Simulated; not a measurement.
# GaN: Co on a Ga site

These are results of an electronic-structure code, DFT PBE, scalar-relativistic, plane waves, PAW, not measurements. Run with 420 eV cutoff, 2×2×2 k-mesh, shifted by half a step, Gaussian smearing of 0.01 eV, collinear spin.

Host crystal, relaxed:

```
Ga N
1.0
     3.21837    0.00000    0.00000
    -1.60919    2.78719    0.00000
     0.00000    0.00000    5.24317
Ga N
2 2
Direct
  0.66667 0.33333 0.49913
  0.33333 0.66667 0.99913
  0.66667 0.33333 0.87587
  0.33333 0.66667 0.37587
```

Supercell of 48 atoms, rows in host cell vectors: 0 2 1; -2 -2 1; 2 0 1. Atoms relax at the host's cell, keeping the symmetry that the supercell leaves at the site. The cell is small, so energies carry finite-size errors of tenths of an eV. The host's Kohn–Sham gap is 1.71 eV. Atoms are taken from and returned to the elements' standard states. Charged cells are corrected for image charges with the computed static dielectric tensor (mean 10.9) and aligned with the host's potential at far atoms (alignment terms reach 0.06 eV). No band-filling term is added, and the Fermi level counts from the host's valence band top.

Defect: Co on a Ga site at (0.667, 0.333, 0.499) of the host cell.

**Question.** What is the formation energy of the neutral defect?

**Answer.** 3.00 eV.

**Question.** Does the neutral defect carry a moment, and how do its surroundings relax?

**Answer.** It changes the cell's moment by 4.00 μB. The nearest neighbours before are 3 N at 1.97 Å, 1 N at 1.98 Å; after relaxation the atoms near the site are 3 N at 1.96 Å, 1 N at 1.97 Å; the largest move is 0.01 Å.

**Question.** Charges +1, 0, -1 were computed. Which is stable where in the gap?

**Answer.** Among the charges computed the stable one is +1 at the valence band top, changing to 0 at 0.36 eV, changing to -1 at 1.17 eV. Levels between neighbouring charges: (+1/0) 0.36 eV, (0/-1) 1.17 eV.

Run times: 7 of the runs behind this (inputs of 2 to 48 atoms) took 4 s to 5 min of wall time each (median 45 s), on 1 to 4 threads of Arm Neoverse V1 (where recorded). Of these: PBE single point, 13 s on 4 threads; PBE relaxation (3 runs), 2.9 to 5 min each on 4 threads. Launch command of the longest: `dft run input.yaml --threads 4 --pin off --max-ram 6144MiB --backend cpu --events-out ev --progress --plain --runs-dir out`. Each time covers all that its run computed. Some machines were shared with other jobs. The program was a development build.
